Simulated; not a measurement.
**NaBF$_{4}$: levels and charges under dearer methods**

A database entry relaxed whole under r2SCAN at zero pressure (Cmcm, No. 63):

```
Na B F
1.0
     3.38574   -3.03901    0.00000
     3.38574    3.03901    0.00000
     0.00000    0.00000    6.76995
Na B F
2 2 8
Direct
  0.35211 0.64789 0.25000
  0.64789 0.35211 0.75000
  0.84860 0.15140 0.25000
  0.15140 0.84860 0.75000
  0.71305 0.28695 0.08244
  0.28695 0.71305 0.58244
  0.28695 0.71305 0.91756
  0.71305 0.28695 0.41756
  0.15074 0.18509 0.25000
  0.84926 0.81491 0.75000
  0.18509 0.15074 0.75000
  0.81491 0.84926 0.25000
```

Its volume is 11.61 Å³ an atom, -4.2 % against the entry's 12.11, a cell as deposited in COD (1968).

Single points on this cell with plane-wave PAW DFT (r2SCAN 500 eV, hybrids 420 eV; fermi-dirac occupations of width 0.020 eV; no moments): r2SCAN on a 6×6×4 Γ-centred mesh; HSE06 on a 4×4×2 Γ-centred mesh; PBE0 on a 4×4×2 Γ-centred mesh.

Problem. How do gap, pressure and charges move from level to level?

Solution. The runs give:

```tsv
level	gap (eV), or kind	pressure (GPa)	Bader charge of Na (e)	Bader charge of B (e)	Bader charge of F (e)
r2SCAN	9.12	0.0	+0.92	+2.52	-0.86
HSE06	10.55	0.6	+0.93	+2.50	-0.86
PBE0	11.34	0.7	+0.93	+2.51	-0.86
```

Under r2SCAN the gap is 9.12 eV, over mesh and band path. HSE06 moves it by +1.43 eV and PBE0 by +2.22 eV; PBE0 keeps its exact exchange at long range, which widens the gap over HSE06's by 0.79 eV on their common mesh.

Caveats: the relaxation kept the start's symmetry; HSE06 is read on its mesh and at the zone's corners, PBE0 on its mesh alone; the relaxed cell lies far from the entry, by an error of the functional or of the entry; hybrid pressures are good to a few tenths of a GPa; pressure is positive in compression.

Timing: 4 timed runs behind this (inputs of 12 atoms) needed 11 to 45 s of wall time each, on 4 threads of AMD EPYC 9R45 (Zen 5). Launch command: `dft run input.yaml --threads 4 --pin off --max-ram 10240MiB --backend cpu --events-out ev --progress --plain --runs-dir out`. The hosts were shared, and the program was a development build.
